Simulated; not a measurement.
TaP:

```
Ta P
1.0
    -1.66500    1.66500    5.69500
     1.66500   -1.66500    5.69500
     1.66500    1.66500   -5.69500
Ta P
2 2
Direct
  0.75000 0.25000 0.50000
  0.00000 0.00000 0.00000
  0.25000 0.75000 0.50000
  0.50000 0.50000 0.00000
```

Measurements of this composition are mostly on another form, of space group No. 109.

Base run:

* Program: an electronic-structure code
* Functional: PBEsol
* Potentials or basis: built-in PAW
* Cutoff: 420 eV (not typed: the program's choice for these potentials)
* k mesh: 11 × 11 × 11
* Occupations: gaussian, width 0.1 eV
* Spin: no spin polarisation

Its results: band gap on the k mesh none (metal or under the smearing width); pressure 12.5 GPa.

Q: The run is repeated on the same cell with these changes: functional from PBEsol to RPBE. What comes out?

A: Band gap on the k mesh none (metal or under the smearing width); pressure 21.5 GPa.

RPBE binds less tightly than PBEsol, so the same cell stands under more pressure.

Caveats: the PAW data sets come from PBE, with cores solved anew for the run's functional, which leaves a small shift of forces and pressure; so large a pressure means that the cell lies far from this level's equilibrium, or that cutoff or potentials fall short (some runs).

Wall-clock times with 4 atoms in the input: RPBE single point, 12 s; PBEsol single point, 16 s. They ran on one thread of Intel Xeon at 2.3 GHz. Launch command: `dft run input.yaml --threads 1 --pin off --max-ram 3584MiB --backend cpu --events-out ev --progress --plain --runs-dir out`. Each time covers all that its run computed. The hosts were shared with other jobs. The program was a development build.
